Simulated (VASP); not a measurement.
# RbCl (Pm-3m) in VASP: further runs, part 3 of 3

VASP 6.6.1. Earlier steps stand in the parts before.

## Step 6: Band structure, BLYP+D3, spin-orbit coupling, no magnetisation (volume scaled by 1.25)

Input file POSCAR:

```
RbCl
1.0
    4.2398957028      0.0000000000      0.0000000000
    0.0000000000      4.2398957028      0.0000000000
    0.0000000000      0.0000000000      4.2398957028
Rb Cl
1 1
Direct
    0.0000000000      0.0000000000      0.0000000000
    0.5000000000      0.5000000000      0.5000000000
```

Input file INCAR.step1:

```
AGGAC = 1.0
AGGAX = 1.0
ALDAC = 0.0
ALDAX = 1.0
ALGO = Normal
EDIFF = 1E-7
ENCUT = 520
GGA = B5
GGA_COMPAT = False
ISIF = 2
ISMEAR = 0
IVDW = 11
LASPH = False
LCHARG = True
LNONCOLLINEAR = True
LORBIT = 11
LREAL = False
LSORBIT = True
LWAVE = False
MAGMOM = 0 0 0 0 0 0
NBANDS = 28
NELM = 80
PREC = Medium
SIGMA = 0.01
VDW_S6 = 1.0
VDW_S8 = 1.682
VDW_SR = 1.094
VDW_SR8 = 1.0
```

Input file KPOINTS.step1:

```
k-points
0
Gamma
  5 5 5
```

Input file INCAR.step2:

```
AGGAC = 1.0
AGGAX = 1.0
ALDAC = 0.0
ALDAX = 1.0
ALGO = Normal
EDIFF = 1E-7
ENCUT = 520
GGA = B5
GGA_COMPAT = False
ICHARG = 11
ISIF = 2
ISMEAR = 0
IVDW = 11
LASPH = False
LCHARG = False
LNONCOLLINEAR = True
LORBIT = 11
LREAL = False
LSORBIT = True
LWAVE = False
MAGMOM = 0 0 0 0 0 0
NBANDS = 28
NELM = 80
PREC = Medium
SIGMA = 0.05
VDW_S6 = 1.0
VDW_S8 = 1.682
VDW_SR = 1.094
VDW_SR8 = 1.0
```

Input file KPOINTS.step2:

```
path GXMGRX,MR
10
line-mode
reciprocal
 0.0000000000  0.0000000000  0.0000000000  G
 0.0000000000  0.5000000000  0.0000000000  X

 0.0000000000  0.5000000000  0.0000000000  X
 0.5000000000  0.5000000000  0.0000000000  M

 0.5000000000  0.5000000000  0.0000000000  M
 0.0000000000  0.0000000000  0.0000000000  G

 0.0000000000  0.0000000000  0.0000000000  G
 0.5000000000  0.5000000000  0.5000000000  R

 0.5000000000  0.5000000000  0.5000000000  R
 0.0000000000  0.5000000000  0.0000000000  X

 0.5000000000  0.5000000000  0.0000000000  M
 0.5000000000  0.5000000000  0.5000000000  R
```

Potentials or basis: VASP PAW PBE potentials, release 54 (Rb_sv, Cl).

On the command line:

```sh
$ cat potpaw_PBE.54/Rb_sv/POTCAR potpaw_PBE.54/Cl/POTCAR > POTCAR
$ cp INCAR.step1 INCAR
$ cp KPOINTS.step1 KPOINTS
$ mpirun -np 1 vasp_ncl > vasp.out
$ cp INCAR.step2 INCAR
$ cp KPOINTS.step2 KPOINTS
$ mpirun -np 1 vasp_ncl > vasp.out
```

OUTCAR:

```text
EDIFF = 1E-7
   ENCUT = 520
   GGA = B5
   ICHARG = 11
   ISIF = 2
   ISMEAR = 0
   IVDW = 11
   LASPH = False
   LNONCOLLINEAR = True
   LORBIT = 11
   LREAL = False
   LSORBIT = True
   NELM = 80
   PREC = Medium
 IVDW          = 11

 ion  position               nearest neighbor table
   1  0.000  0.000  0.000-   2 3.67   2 3.67   2 3.67   2 3.67   2 3.67   2 3.67   2 3.67   2 3.67

   2  0.500  0.500  0.500-   1 3.67   1 3.67   1 3.67   1 3.67   1 3.67   1 3.67   1 3.67   1 3.67

  LATTYP: Found a simple cubic cell.
 ALAT       =     4.2398957028

  Lattice vectors:

 A1 = (   4.2398957028,   0.0000000000,   0.0000000000)
 A2 = (   0.0000000000,   4.2398957028,   0.0000000000)
 A3 = (   0.0000000000,   0.0000000000,   4.2398957028)

Analysis of symmetry for initial positions (statically):
=====================================================================
 Subroutine PRICEL returns:
 Original cell was already a primitive cell.

 Routine SETGRP: Setting up the symmetry group for a
 simple cubic supercell.

[... 973 lines left out ...]
     0.0000000     0.0000000     0.0000000     0.0000000     0.0000000     0.0000000     0.0000000
     0.0000000     0.0000000     0.0000000     0.0000000     0.0000000     0.0000000     0.0000000
     0.0000000     0.0000000     0.0000000     0.0000000     0.0000000     0.0000000     0.0000000
     0.0000000     0.0000000     0.0000000     0.0000000     0.0000000     0.0000000     0.0000000
     0.0000000     0.0000000     0.0000000     0.0000000     0.0000000     0.0000000     0.0000000
     0.0000000     0.0000000     0.0000000     0.0000000     0.0000000     0.0000000     0.0000000

 Ion:    2  E_soc:     -0.0029622
 l=   1
     0.0000000    -0.0004937    -0.0004937
    -0.0004937     0.0000000    -0.0004937
    -0.0004937    -0.0004937     0.0000000
 l=   2
     0.0000000     0.0000000     0.0000000     0.0000000     0.0000000
     0.0000000     0.0000000     0.0000000     0.0000000     0.0000000
     0.0000000     0.0000000     0.0000000     0.0000000     0.0000000
     0.0000000     0.0000000     0.0000000     0.0000000     0.0000000
     0.0000000     0.0000000     0.0000000     0.0000000     0.0000000
 l=   3
     0.0000000     0.0000000     0.0000000     0.0000000     0.0000000     0.0000000     0.0000000
     0.0000000     0.0000000     0.0000000     0.0000000     0.0000000     0.0000000     0.0000000
     0.0000000     0.0000000     0.0000000     0.0000000     0.0000000     0.0000000     0.0000000
     0.0000000     0.0000000     0.0000000     0.0000000     0.0000000     0.0000000     0.0000000
     0.0000000     0.0000000     0.0000000     0.0000000     0.0000000     0.0000000     0.0000000
     0.0000000     0.0000000     0.0000000     0.0000000     0.0000000     0.0000000     0.0000000
     0.0000000     0.0000000     0.0000000     0.0000000     0.0000000     0.0000000     0.0000000

 total charge

# of ion       s       p       d       tot
------------------------------------------
    1        1.934   5.384   0.014   7.332
    2        1.602   3.544   0.000   5.146
--------------------------------------------------
tot          3.536   8.928   0.014  12.478

 magnetization (x)

# of ion       s       p       d       tot
------------------------------------------
    1       -0.000  -0.000   0.000  -0.000
    2        0.000   0.000   0.000   0.000
--------------------------------------------------
tot         -0.000  -0.000   0.000  -0.000

 magnetization (y)

# of ion       s       p       d       tot
------------------------------------------
    1        0.000  -0.000   0.000   0.000
    2        0.000   0.000   0.000   0.000
--------------------------------------------------
tot          0.000  -0.000   0.000   0.000

 magnetization (z)

# of ion       s       p       d       tot
------------------------------------------
    1        0.000  -0.000   0.000   0.000
    2       -0.000  -0.000   0.000  -0.000
--------------------------------------------------
tot          0.000  -0.000   0.000   0.000
```

Wall time 77 s (1 thread of Intel Xeon Platinum 8488C (Sapphire Rapids), shared host); peak memory 0.26 GiB.

The run converged, but some of its settings lie outside the range that counts as converged, so its numbers aren't taken as properties of the crystal.

What came out:

- Dispersion energy per atom: -0.503 eV

Caveat: the log is that of the step along the path at fixed density, whose energy, stress, charges and moments have no meaning; the PAW data sets were made with another functional, which shifts forces and pressure a little.

## Step 7: The reference run

An earlier run on the cell as given: functional PBE; potentials or basis VASP PAW PBE potentials, release 64 (Rb_sv, Cl); cutoff 520 eV; k mesh 7 × 7 × 7; occupations fermi-dirac, width 0.05 eV; no spin polarisation.

* Pressure: 0.9 GPa
* Band gap on the k mesh: 4.99 eV, indirect (least direct gap 5.06 eV)

## Step 8: Overview

| task | level | potentials or basis | k mesh | cutoff (eV) | smearing | grid for exact exchange (PRECFOCK) | exchange at q = 0 | gap on the mesh (eV) | pressure (GPa) |
| --- | --- | --- | --- | --- | --- | --- | --- | --- | --- |
| band structure | SCAN | VASP PAW PBE potentials, release 64 (Rb_sv, Cl) | 7 × 7 × 7 | 520 | fermi-dirac 0.05 eV | - | - | 5.74 | -0.4 |
| band structure | TPSS | VASP PAW PBE potentials, release 64 (Rb_sv, Cl) | 7 × 7 × 7 | 520 | fermi-dirac 0.05 eV | - | - | 5.37 | 0.8 |
| Berry-phase polarisation | RPBE+D3(BJ) | VASP PAW PBE potentials, release 64 (Rb_sv, Cl) | 7 × 7 × 7 | 520 | gaussian 0.1 eV | - | - | - | - |
| band structure | r2SCAN0+D4 | VASP PAW PBE potentials, release 64 (Rb_pv, Cl) | 4 × 4 × 4 | 500 | fermi-dirac 0.02 eV | Fast | truncated | 7.47 | -0.2 |
| single point | PBE | VASP PAW PBE potentials, release 64 (Rb_sv, Cl) | 7 × 7 × 7 | 520 | fermi-dirac 0.05 eV | - | - | 4.99 | 0.9 |

Alike in all rows: no spin polarisation; cell as given.

Caveats: the PAW data sets were made with another functional, which shifts forces and pressure a little (some runs); an odd mesh through Γ misses points on the zone boundary, where band edges often lie (some runs).

Absolute energies hang on the potentials; compare differences alone.
